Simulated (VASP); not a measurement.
A run of VASP 6.6.1 is set up as follows.

Contents of INCAR:

```
PREC     = Accurate       # precision mode
ENCUT    = 600            # plane-wave cutoff, eV
EDIFF    = 1E-6           # SCF threshold, eV
ISMEAR   = 1              # smearing method
SIGMA    = 0.1            # smearing width, eV
LREAL    = F              # projectors in reciprocal space
LASPH    = T              # aspherical terms in the spheres
NELM     = 80             # most SCF steps
ALGO     = Normal         # electronic algorithm
ISIF     = 3              # what is computed and relaxed
LWAVE    = F              # write WAVECAR
LCHARG   = F              # write CHGCAR
GGA      = CA             # functional
IBRION   = 2              # ionic algorithm
NSW      = 90             # ionic steps
EDIFFG   = -0.01          # ionic threshold
KPAR     = 4
```

The input KPOINTS:

```
regular mesh
0
Gamma
  10 10 4
```

The input POSCAR:

```
Ba2YCu3O6
1.0
    3.8650000000      0.0000000000      0.0000000000
    0.0000000000      3.8650000000      0.0000000000
    0.0000000000      0.0000000000     11.8520000000
Ba Y Cu O
2 1 3 6
Direct
    0.5000000000      0.5000000000      0.1951000000
    0.5000000000      0.5000000000      0.8049000000
    0.5000000000      0.5000000000      0.5000000000
    0.0000000000      0.0000000000      0.0000000000
    0.0000000000      0.0000000000      0.3609000000
    0.0000000000      0.0000000000      0.6391000000
    0.5000000000      0.0000000000      0.3793000000
    0.0000000000      0.5000000000      0.3793000000
    0.5000000000      0.0000000000      0.6207000000
    0.0000000000      0.5000000000      0.6207000000
    0.0000000000      0.0000000000      0.1521000000
    0.0000000000      0.0000000000      0.8479000000
```

Potentials or basis: VASP PAW LDA potentials, release 64 (Ba_sv, Y_sv, Cu, O).

Command:

```console
$ cat potpaw_LDA.64/Ba_sv/POTCAR potpaw_LDA.64/Y_sv/POTCAR potpaw_LDA.64/Cu/POTCAR potpaw_LDA.64/O/POTCAR > POTCAR
$ mpirun -np 4 vasp_std > vasp.out
```

Question: Predict the relaxed volume.

Answer: 13.99 Å³/atom.

Question: What does it give for the relaxed cell?

Answer: a = 3.793 Å, b = 3.793 Å, c = 11.672 Å, α = 90.00°, β = 90.00°, γ = 90.00°.

Final structure:
```xyz
12
Lattice="3.7929 0.0000 0.0000 0.0000 3.7929 0.0000 0.0000 0.0000 11.6717" Properties=species:S:1:pos:R:3 pbc="T T T"
Ba    1.8965    1.8965    2.2764
Ba    1.8965    1.8965    9.3954
Y     1.8965    1.8965    5.8359
Cu    0.0000    0.0000    0.0000
Cu    0.0000    0.0000    4.2433
Cu    0.0000    0.0000    7.4284
O     1.8965    0.0000    4.4207
O     0.0000    1.8965    4.4207
O     1.8965    0.0000    7.2510
O     3.7929    1.8965    7.2510
O     0.0000    0.0000    1.7733
O     0.0000    0.0000    9.8984
```

Caveat: the run has no spin polarisation. Zero-point motion and thermal expansion aren't in these numbers.

Time and hardware: the LDA cell relaxation behind this (12 atoms in its input) took 39 min on 4 MPI ranks of Intel Xeon Platinum 8488C (Sapphire Rapids). The host was shared with other jobs.
